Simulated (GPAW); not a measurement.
Runs of GPAW 26.7.0 on PtS2. The structure is trigonal, space group P-3m1 (No. 164). The conventional cell has a = 3.543 Å, b = 3.543 Å, c = 5.039 Å, α = 90.00°, β = 90.00°, γ = 120.00°. Pt (site symmetry -3m) has 6 S at 2.34 Å as nearest neighbours. S (site symmetry 3m) is surrounded by 3 Pt at 2.34 Å. 

```csv
task,level,potentials or basis,cell,k mesh,band path,band points,eigensolver,optimizer,fmax,gap on the mesh (eV),pressure (GPa),relaxed volume (Å³/atom),largest force (eV/Å)
band structure,LDA,"the program's PAW data sets (release 1.2.1) made for this functional, pw",as given,7 × 7 × 4,"GMKGALHA,LM,KH",60,-,-,-,0.70,3.1,-,0.76
band structure,PBEsol,"PAW data sets generated in the run's folder for this functional, pw",as given,7 × 7 × 4,"GMKGALHA,LM,KH",60,-,-,-,(c),(b),-,0.97
relaxation of cell and atoms,BLYP,"PAW data sets generated in the run's folder for this functional, pw",relaxed,9 × 9 × 5,-,-,davidson,BFGS,0.02 eV/Å,1.65,0.0,30.09,-
relaxation of cell and atoms,BLYP+D4,"PAW data sets generated in the run's folder for this functional, pw",relaxed,9 × 9 × 5,-,-,davidson,BFGS,0.02 eV/Å,(a),0.0,17.68,-
```

Alike in all rows: no spin polarisation; cutoff (eV) 600; smearing fermi-dirac 0.05 eV.

**Question.** Fill in the values left out.

**Answer.** (a) none; (b) 6.4; (c) 0.74.

Caveats: spin-orbit coupling is left out, which moves the levels of the heavy elements (some runs); the real-space grid changes only in steps as the cell moves (some runs); the volume moved by over 15 % at a fixed basis, so the end points are rough (some runs); an odd mesh through Γ misses points on the zone boundary, where band edges often lie (some runs); this functional lacks dispersion, which binds the layers, so the pressure and a relaxed spacing across them are unreliable, and here the layers came unbound (some runs); the volume moved by +65 % from the deposited cell, more than functionals usually miss (some runs); pairwise dispersion overbinds metals, which lowers pressure and volume (some runs).

A k mesh can miss the band edges, and the runs leave out spin-orbit coupling on Pt.

Runs at the PBE level aren't shown here.

Wall time of the runs with 3 atoms in the input: LDA band structure, 59 s; PBEsol band structure, 67 s; BLYP cell relaxation, 14 min; BLYP+D4 cell relaxation, 24 min. They ran on one thread of Arm Neoverse V1 or Arm Neoverse V2. The times give a sense of scale, and aren't a controlled comparison. The hosts were shared with other jobs, which can slow a run.
